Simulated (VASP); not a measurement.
A run of VASP 6.6.1 is set up as follows.

INCAR

```
ALGO = Normal ; EDIFF = 1E-7
ENCUT = 520 ; GGA = PE
ISIF = 2 ; ISMEAR = -1
LASPH = T ; LCHARG = F
LREAL = F ; LWAVE = F
NBANDS = 37 ; NELM = 100
PREC = Accurate ; SIGMA = 0.1
```

Contents of KPOINTS:

```
k-points
0
Gamma
  5 5 5
```

Contents of POSCAR:

```
Th3N4
1.0
    1.9480252800      1.1246967900      9.1795978200
   -1.9480252800      1.1246967900      9.1795978200
    0.0000000000     -2.2493835300      9.1795978200
N Th
4 3
Direct
    0.3766000000      0.3766000000      0.3766000000
    0.6234000000      0.6234000000      0.6234000000
    0.1320000000      0.1320000000      0.1320000000
    0.8680000000      0.8680000000      0.8680000000
    0.0000000000      0.0000000000      0.0000000000
    0.2221000000      0.2221000000      0.2221000000
    0.7779000000      0.7779000000      0.7779000000
```

Potentials or basis: VASP PAW PBE potentials, release 64 (N, Th).

Launch:

```sh
$ cat potpaw_PBE.64/N/POTCAR potpaw_PBE.64/Th/POTCAR > POTCAR
$ mpirun -np 1 vasp_std > vasp.out
```

(1) Predict the band gap on the k mesh.

(2) Estimate the pressure.

(3) Predict the largest force.

Answers

(1) 1.74 eV, indirect (least direct gap 2.01 eV).

(2) -1.7 GPa.

(3) 0.110 eV/Å.

Caveat: spin-orbit coupling is left out, which moves the levels of the heavy elements; an odd mesh through Γ misses points on the zone boundary, where band edges often lie.

Timing: the PBE single point behind this (7 atoms in its input) needed 7.1 min (wall time) on one MPI rank of Intel Xeon Platinum 8488C (Sapphire Rapids). The host was shared with other jobs.
